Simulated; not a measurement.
Crystal: CoO.

```
CELL_PARAMETERS angstrom
0.00000 2.13150 2.13150
2.13150 0.00000 2.13150
2.13150 2.13150 0.00000
ATOMIC_POSITIONS crystal
Co 0.00000 0.00000 0.00000
O 0.50000 0.50000 0.50000
```

Base run:

| Quantity | Value |
| --- | --- |
| Program | unnamed code |
| Functional | PBEsol |
| Potentials or basis | built-in PAW |
| Cutoff | 420 eV (not typed: the program's choice for these potentials) |
| k mesh | 11 × 11 × 11 |
| Occupations | fermi-dirac, width 0.05 eV |
| Spin | no spin polarisation |

Its results: band gap on the k mesh none (metal or under the smearing width); pressure -28.2 GPa.

Question: The run is repeated on the same cell with these changes: spin from no spin polarisation to collinear spin, ferromagnetic start. What comes out?

Answer: Band gap on the k mesh none (metal or under the smearing width); pressure -10.8 GPa; net moment 2.96 μB per cell; site moments Co +2.50; O +0.34 μB.

Caveats: semilocal functionals often make such compounds metallic where correlation or magnetic order opens a gap, which also shifts bond lengths; the PAW data sets come from PBE, with cores solved anew for the run's functional, which leaves a small shift of forces and pressure; the pressure on the cell as given is tens of GPa (some runs); an odd number of electrons without spin polarisation forces a metal (some runs); a magnetic or distorted state may lie lower (some runs); a cell with one magnetic atom can't hold antiferromagnetic order, which such compounds often take (some runs).

Time and hardware: of two timed runs behind this (PBEsol single point; inputs of 2 atoms), the shorter took 2.1 s of wall time and the longer 6.9 s, on 2 threads of AMD EPYC 7571. Launch command: `dft run input.yaml --threads 2 --pin off --max-ram 5632MiB --backend cpu --events-out ev --progress --plain --runs-dir out`. The hosts were shared, so the times are rough. The program was a development build.
